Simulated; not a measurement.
Write the native input for the program that does the following.

```
Task                : single point
Functional          : PBE
Potentials or basis : built-in PAW
Cutoff              : 420 eV (not typed: the program's choice for these potentials)
k mesh              : 7 × 7 × 7
Occupations         : fermi-dirac, width 0.05 eV
Spin                : collinear spin, antiferromagnetic start
Starting moments    : [0.0, 1.0, -1.0, 1.0, 0.0] μB
```

ZnNi3C:

```
CELL_PARAMETERS angstrom
3.76625 0.00000 0.00000
0.00000 3.76625 0.00000
0.00000 0.00000 3.76625
ATOMIC_POSITIONS crystal
Zn 0.00000 0.00000 0.00000
Ni 0.50000 0.00000 0.50000
Ni 0.50000 0.50000 0.00000
Ni 0.00000 0.50000 0.50000
C 0.50000 0.50000 0.50000
```

The cell comes from a database or a generator and needn't be the stable form of this composition.

The input as run:

input.yaml

```yaml
crystal:
  lattice:
    - [3.766253, 0.0, 0.0]
    - [0.0, 3.766253, 0.0]
    - [0.0, 0.0, 3.766253]
  atoms:
    - { symbol: Zn, position: [0.0, 0.0, 0.0] }
    - { symbol: Ni, position: [0.5, 0.0, 0.5], spin: 1.0 }
    - { symbol: Ni, position: [0.5, 0.5, 0.0], spin: -1.0 }
    - { symbol: Ni, position: [0.0, 0.5, 0.5], spin: 1.0 }
    - { symbol: C, position: [0.5, 0.5, 0.5] }
hamiltonian:
  xc: pbe
  pseudopotentials: { kind: paw }
magnetization:
  spin_polarized: true
kpoints:
  mp_grid: { grid: [7, 7, 7] }
scf:
  occupations: { method: fermi_dirac, width: 0.05 }
output:
  forces: true
  stress: true
  eigenvalues: true
  write_density: true
  write_potential: true
  elf: true
  volumetric_format: npy
```

Potentials or basis: built-in PAW.

The run is started by

```sh
$ dft run input.yaml --threads 2 --pin off --max-ram 5632MiB --backend cpu --events-out ev --progress --plain --runs-dir out
```

Results of the run:

* Pressure: 0.8 GPa
* Band gap on the k mesh: none (metal or under the smearing width)
* Net moment: 0.00 μB per cell
* Absolute moment: 0.00 μB per cell

Caveat: the starting moments weren't kept.

It took 7.6 s on 2 threads of AMD EPYC 9R45 96-Core Processor (Zen 5), on a shared host, peak memory 0.58 GiB.
